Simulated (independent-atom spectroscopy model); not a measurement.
Simulated ion backscattering from a thin film (Rutherford cross sections with L'Ecuyer screening, mean atomic weights, no energy loss or resonances); ideal resolution, and atoms about as light as the ion give no peak. Conditions: 3 MeV ⁷Li ions, scattering angle 160°.

**Question.** Which composition gives this spectrum?

```
energy (keV)  relative intensity
         482                11.2
        1882               100.0
        2060                65.9
```

In this model the signal per atom, relative to the largest, is 0.0427 for the peak at 482, 0.759 for the peak at 1882, 1.00 for the peak at 2060.

A. Ni₂GeO₂
B. Ni₃Ge₂O₄
C. Ni₂GeO₄
D. Ni₂Ge₃O₄

**Answer.** C. Assignments: 482 O, 1882 Ni, 2060 Ge. Intensity over signal per atom gives O 11.2/0.0427 ≈ 260, Ni 100.0/0.759 ≈ 130, Ge 65.9/1.00 ≈ 66, in the ratio 4 : 2 : 1.
